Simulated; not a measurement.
27Al fingerprints of the forms of BeAlH₅

Computed with an electronic-structure code: DFT, PBE, plane waves and PAW, scalar-relativistic, 420 eV cutoff. Q(27Al) = 146.6 mb, I = 5/2. The cells come from the Materials Project (computed, not necessarily observed phases), with the atoms as given. Spin–orbit coupling is left out.

Q: A calculated 27Al parameter set reads: |C_Q| = 2.60 MHz, η = 0.60. Which structure does it belong to?
A. P2_1, 14 atoms in the cell run; Al site: 6 H at 1.70–1.74 Å
B. C2/c, 14 atoms in the cell run; Al site: 6 H at 1.71–1.73 Å

A: B. BeAlH5 in C2/c gives |C_Q| = 2.60 MHz, η = 0.60; there Al has 6 H at 1.71–1.73 Å. BeAlH5 in P2_1 gives |C_Q| = 1.58 MHz, η = 0.41; there Al has 6 H at 1.70–1.74 Å.

Time and hardware: of two timed runs behind this, the shorter took 13 s of wall time and the longer 23 s, on one thread of Arm Neoverse V2 or Intel Xeon Platinum 8259CL (Skylake/Cascade Lake). Shared hosts; development build.
